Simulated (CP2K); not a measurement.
# NiO (Fm-3m) in CP2K: reference runs

How does NiO come out in PBE? The cell is run as given and disturbed.

Program: CP2K 2026.2. These are calculated values, not measurements. Logs are shortened: lines on timing, memory, paths and dates and some standing lists are left out, and cuts for length are marked.

### Step 1. The structure

It takes space group Fm-3m (No. 225, cubic). Conventional cell: a = 4.172 Å, b = 4.172 Å, c = 4.172 Å, α = 90.00°, β = 90.00°, γ = 90.00°. Around Ni (site symmetry m-3m) lie 6 O at 2.09 Å. Around O (site symmetry m-3m) lie 6 Ni at 2.09 Å.

### Step 2. Single point, PBE, collinear spin, ferromagnetic start

The input, nio_scf.inp:

```
&GLOBAL
  PROJECT nio_scf
  RUN_TYPE ENERGY_FORCE
  PRINT_LEVEL LOW
&END GLOBAL
&FORCE_EVAL
  METHOD QS
  STRESS_TENSOR ANALYTICAL
  &DFT
    BASIS_SET_FILE_NAME BASIS_MOLOPT_UCL
    BASIS_SET_FILE_NAME BASIS_MOLOPT_UZH
    POTENTIAL_FILE_NAME GTH_POTENTIALS
    UKS T
    MULTIPLICITY 3
    &MGRID
      CUTOFF 600
      REL_CUTOFF 60
      NGRIDS 4
    &END MGRID
    &QS
      METHOD GPW
      EPS_DEFAULT 1.0E-10
    &END QS
    &KPOINTS
      SCHEME MONKHORST-PACK 11 11 11
      GAMMA_CENTERED T
      SYMMETRY T
      SYMMETRY_BACKEND SPGLIB
    &END KPOINTS
    &SCF
      SCF_GUESS ATOMIC
      EPS_SCF 1.0E-6
      MAX_SCF 150
      ADDED_MOS 13 15
      CHOLESKY OFF
      EPS_EIGVAL 1.0E-7
      &DIAGONALIZATION ON
        ALGORITHM STANDARD
      &END DIAGONALIZATION
      &MIXING ON
        METHOD PULAY_MIXING
        ALPHA 0.4
        BETA 1.5
        NBUFFER 6
      &END MIXING
      &SMEAR ON
        METHOD FERMI_DIRAC
        ELECTRONIC_TEMPERATURE 580.23
      &END SMEAR
    &END SCF
    &XC
      &XC_FUNCTIONAL PBE
      &END XC_FUNCTIONAL
    &END XC
    &PRINT
      &KPOINTS ON
      &END KPOINTS
      &MULLIKEN ON
      &END MULLIKEN
      &MO ON
        ENERGIES T
        OCCUPATION_NUMBERS T
        &EACH
          QS_SCF 0
        &END EACH
        ADD_LAST NUMERIC
      &END MO
      &LOWDIN ON
      &END LOWDIN
      &HIRSHFELD ON
        SHAPE_FUNCTION DENSITY
      &END HIRSHFELD
    &END PRINT
  &END DFT
  &SUBSYS
    &CELL
      ABC 2.9499103910 2.9499103910 2.9499103910
      ALPHA_BETA_GAMMA 59.9999999995 60.0000000002 60.0000000001
      PERIODIC XYZ
    &END CELL
    &COORD
      Ni  0.0000000000 0.0000000000 0.0000000000
      O   2.9499103910 1.7031315583 1.2042958742
    &END COORD
    &KIND Ni
      BASIS_SET TZVP-MOLOPT-SR-GTH-q18
      POTENTIAL GTH-PBE-q18
      MAGNETIZATION 1.0
    &END KIND
    &KIND O
      BASIS_SET TZVP-MOLOPT-PBE-GTH-q6
      POTENTIAL GTH-PBE-q6
      POTENTIAL_FILE_NAME POTENTIAL_UZH
    &END KIND
    &PRINT
      &ATOMIC_COORDINATES ON
      &END ATOMIC_COORDINATES
      &CELL ON
      &END CELL
    &END PRINT
  &END SUBSYS
  &PRINT
    &FORCES ON
    &END FORCES
    &STRESS_TENSOR ON
    &END STRESS_TENSOR
  &END PRINT
&END FORCE_EVAL
```

Potentials or basis: GTH_POTENTIALS Ni GTH-PBE-q18; POTENTIAL_UZH O GTH-PBE-q6; TZVP-MOLOPT-SR-GTH, TZVP-MOLOPT-PBE-GTH basis.

Run with:

```
$ OMP_NUM_THREADS=1 cp2k.psmp -i nio_scf.inp -o nio_scf.out
```

nio_scf.out:

```text

 CP2K| version string:                                       CP2K version 2026.2
 CP2K| Input file name                                               nio_scf.inp

 GLOBAL| Force Environment number                                              1
 GLOBAL| Basis set file name                                    BASIS_MOLOPT_UCL
 GLOBAL| Potential file name                                      GTH_POTENTIALS
 GLOBAL| MM Potential file name                                     MM_POTENTIAL
 GLOBAL| Coordinate file name                                      __STD_INPUT__
 GLOBAL| Method name                                                        CP2K
 GLOBAL| Project name                                                    nio_scf
 GLOBAL| Run type                                                   ENERGY_FORCE
 GLOBAL| FFT library                                                       FFTW3
[... 8 lines left out ...]
 GLOBAL| CPU model name                          AMD EPYC 7R43 64-Core Processor

 CELL| Volume [angstrom^3]:                                            18.151456
 CELL| Vector a [angstrom]:       2.950     0.000     0.000   |a| =     2.949910
 CELL| Vector b [angstrom]:       1.475     2.555     0.000   |b| =     2.949910
 CELL| Vector c [angstrom]:       1.475     0.852     2.409   |c| =     2.949910
 CELL| Angle (b,c), alpha [degree]:                                    60.000000
 CELL| Angle (a,c), beta  [degree]:                                    60.000000
 CELL| Angle (a,b), gamma [degree]:                                    60.000000
 CELL| Numerically orthorhombic:                                              NO
 CELL| Periodicity                                                           XYZ

 CELL_REF| Volume [angstrom^3]:                                        18.151456
 CELL_REF| Vector a [angstrom     2.950     0.000     0.000   |a| =     2.949910
 CELL_REF| Vector b [angstrom     1.475     2.555     0.000   |b| =     2.949910
 CELL_REF| Vector c [angstrom     1.475     0.852     2.409   |c| =     2.949910
 CELL_REF| Angle (b,c), alpha [degree]:                                60.000000
 CELL_REF| Angle (a,c), beta  [degree]:                                60.000000
 CELL_REF| Angle (a,b), gamma [degree]:                                60.000000
 CELL_REF| Numerically orthorhombic:                                          NO
 CELL_REF| Periodicity                                                       XYZ
[... 10 lines left out ...]

  Total number of            - Atomic kinds:                                   2
                             - Atoms:                                          2
                             - Shell sets:                                     2
                             - Shells:                                        18
                             - Primitive Cartesian functions:                 11
                             - Cartesian basis functions:                     59
                             - Spherical basis functions:                     52

  Maximum angular momentum of- Orbital basis functions:                        3
                             - Local part of the GTH pseudopotential:          2
                             - Non-local part of the GTH pseudopotential:      3

 MODULE QUICKSTEP: ATOMIC COORDINATES IN ANGSTROM

   Atom Kind Element         X             Y             Z       Z(eff)     Mass
      1    1 Ni   28      0.000000      0.000000      0.000000  18.0000  58.6934
      2    2 O     8      2.949910      1.703132      1.204296   6.0000  15.9994

 SCF PARAMETERS         Density guess:                                    ATOMIC
                        --------------------------------------------------------
                        max_scf:                                             150
                        max_scf_history:                                       0
                        max_diis:                                              4
[... 5 lines left out ...]
                        --------------------------------------------------------
                        level_shift [a.u.]:                             0.000000
                        added MOs                                        13   15
                        --------------------------------------------------------
                        Mixing method:                              PULAY_MIXING
                                                charge density mixing in g-space
                        --------------------------------------------------------
                        Smear method:                                FERMI_DIRAC
                        Electronic temperature [K]:                        580.2
                        Electronic temperature [a.u.]:                  1.84E-03
                        Accuracy threshold:                             1.00E-10
                        --------------------------------------------------------
                        No outer SCF

[... 63 lines left out ...]

 Spin 2

 Number of electrons:                                                         11
 Number of occupied orbitals:                                                 11
 Number of molecular orbitals:                                                26

 Number of orbital functions:                                                 52
 Number of independent orbital functions:                                     52

 SCF WAVEFUNCTION OPTIMIZATION

  Step     Update method      Time    Convergence         Total energy    Change
  ------------------------------------------------------------------------------
     1 NoMix/Diag. 0.40E+00   27.9     0.81141200      -185.5570197499 -1.86E+02
     2 Pulay/Diag. 0.40E+00   24.0     0.05986847      -183.3845684132  2.17E+00
     3 Pulay/Diag. 0.40E+00   22.7     0.08254413      -184.6373901211 -1.25E+00
     4 Pulay/Diag. 0.40E+00   13.8     0.07517348      -185.6397257999 -1.00E+00
     5 Pulay/Diag. 0.40E+00   13.0     0.02221438      -184.6796243231  9.60E-01
     6 Pulay/Diag. 0.40E+00   23.7     0.00873756      -185.3379532843 -6.58E-01
     7 Pulay/Diag. 0.40E+00   23.6     0.00615056      -185.2721222679  6.58E-02
     8 Pulay/Diag. 0.40E+00   23.2     0.00371266      -185.3162242226 -4.41E-02
     9 Pulay/Diag. 0.40E+00   23.2     0.00050698      -185.3191907398 -2.97E-03
    10 Pulay/Diag. 0.40E+00   23.3     0.00050678      -185.3247769153 -5.59E-03
    11 Pulay/Diag. 0.40E+00   18.3     0.00037566      -185.3249315525 -1.55E-04
[... 10 lines left out ...]
    22 Pulay/Diag. 0.40E+00   23.6     0.00008567      -185.3161529128 -4.44E-04
    23 Pulay/Diag. 0.40E+00   23.6     0.00001452      -185.3169192179 -7.66E-04
    24 Pulay/Diag. 0.40E+00   24.1     0.00000715      -185.3168506496  6.86E-05
    25 Pulay/Diag. 0.40E+00   23.5     0.00000733      -185.3167532628  9.74E-05
    26 Pulay/Diag. 0.40E+00   23.3     0.00001133      -185.3166768999  7.64E-05
    27 Pulay/Diag. 0.40E+00   23.4     0.00000715      -185.3166313481  4.56E-05
    28 Pulay/Diag. 0.40E+00   23.4     0.00000304      -185.3166488140 -1.75E-05
    29 Pulay/Diag. 0.40E+00   16.2     0.00000142      -185.3166209191  2.79E-05
    30 Pulay/Diag. 0.40E+00   21.9     0.00000593      -185.3166333316 -1.24E-05
    31 Pulay/Diag. 0.40E+00   21.6     0.00000033      -185.3166486259 -1.53E-05

  *** SCF run converged in    31 steps ***

  Electronic density on regular grids:        -23.9999999739        0.0000000261
  Core density on regular grids:               23.9999999995       -0.0000000005
  Total charge density on r-space grids:        0.0000000256
  Total charge density g-space grids:           0.0000000256

  Overlap energy of the core charge distribution:               0.00000000000000
  Self energy of the core charge distribution:               -302.68084621433775
  Core Hamiltonian energy:                                     85.21392604086880
  Hartree energy:                                              52.66102518830030
  Exchange-correlation energy:                                -20.51056403239382
  Electronic entropic energy:                                  -0.00018960906695
  Fermi energy:                                                 0.39874401955365

  Total energy:                                              -185.31664862585183
  Total energy (extrapolated to T->0):                       -185.31655382131837

 MO| ALPHA EIGENVALUES AND OCCUPATION NUMBERS FOR K POINT 1
 MO|
 MO|  Index      Eigenvalue [a.u.]        Eigenvalue [eV]             Occupation
 MO|      1              -3.543481             -96.423035               1.000000
 MO|      2              -1.949022             -53.035589               1.000000
 MO|      3              -1.948038             -53.008809               1.000000
 MO|      4              -1.948038             -53.008801               1.000000
 MO|      5              -0.300365              -8.173342               1.000000
 MO|      6               0.095984               2.611871               1.000000
[... 434 lines left out ...]
 MO|     25               2.023508              55.062451               0.000000
 MO|     26               2.066303              56.226967               0.000000
 MO| Sum:                                                              11.003242
 MO| E(Fermi):            0.398744 a.u.         10.850377 eV

 [... the levels of further k-points ...]

  Integrated spin density:                                          1.9214886704
  Integrated absolute spin density:                                 1.9303553227

 !-----------------------------------------------------------------------------!
                     Mulliken Population Analysis

 #  Atom  Element  Kind  Atomic population (alpha,beta) Net charge  Spin moment
       1     Ni       1         9.302596     7.682725     1.014679     1.619871
       2     O        2         3.658148     3.356530    -1.014679     0.301618
 # Total charge and spin       12.960744    11.039256     0.000000     1.921489

 !-----------------------------------------------------------------------------!

 !-----------------------------------------------------------------------------!
                           Hirshfeld Charges

  #Atom  Element  Kind  Ref Charge     Population       Spin moment  Net charge
      1       Ni     1      18.000    9.691   8.100            1.591      0.209
      2       O      2       6.000    3.270   2.939            0.330     -0.209

  Total Charge                                                           -0.000
 !-----------------------------------------------------------------------------!

 LOWDIN POPULATION ANALYSIS

 #  Atom  Element  Kind  Atomic population (alpha,beta) Net charge  Spin moment
       1     Ni       1        10.178441     8.568949    -0.747390     1.609493
       2     O        2         2.782303     2.470307     0.747390     0.311996
 # Total charge and spin       12.960744    11.039256     0.000000     1.921489

 ENERGY| Total FORCE_EVAL ( QS ) energy [hartree]           -185.316629639803182

 FORCES| Atomic forces [hartree/bohr]
 FORCES|   Atom     x               y               z               |f|
 FORCES|      1 -2.52618960E-12  2.44325174E-11 -2.76980518E-11   3.70204216E-11
 FORCES|      2  2.56576359E-12 -2.49469191E-11  2.83322540E-11   3.78371317E-11
 FORCES| Sum     3.95739823E-14 -5.14401732E-13  6.34202175E-13
 FORCES| Total atomic force                                       8.17549779E-13

 STRESS| Analytical stress tensor [bar]
 STRESS|                        x                   y                   z
 STRESS|      x        9.00048349003E+04   3.92985184650E+02   2.77912007408E+02
 STRESS|      y        3.92985184650E+02   8.95508619315E+04   1.60466259591E+02
 STRESS|      z        2.77912007408E+02   1.60466259591E+02   8.94367946219E+04
 STRESS| 1/3 Trace                                             8.96641638179E+04
 STRESS| Determinant                                           7.20838496241E+14

 STRESS| Eigenvectors and eigenvalues of the analytical stress tensor [bar]
 STRESS|                        1                   2                   3
 STRESS| Eigenvalues   8.93234065291E+04   8.93240224922E+04   9.03450624324E+04
 STRESS|      x          -0.256222869617     -0.517230035367      0.816592267659
 STRESS|      y          -0.221157222596      0.853753405685      0.471375227579
 STRESS|      z           0.940977855201      0.059818164432      0.333140305615
```

It took 12 min on 1 thread of AMD EPYC 7R43 (Zen 3), shared host; peak memory 0.42 GiB.

What came out:

```yaml
Free_energy: -5042.7219 eV
Pressure: 9.0 GPa
Net_moment: 1.92 μB per cell
Absolute_moment: 1.93 μB per cell
Site_moments: Ni +1.62; O +0.30 μB
Mulliken_charges: Ni +1.01; O -1.01 e
Hirshfeld_charges: Ni +0.21; O -0.21 e
```

Caveat: Mulliken charges move with the basis; the basis of atomic orbitals isn't converged, which shifts pressures, moduli and gaps; a cell with one magnetic atom can't hold antiferromagnetic order, which such compounds often take.

[end of part 1 of 2]
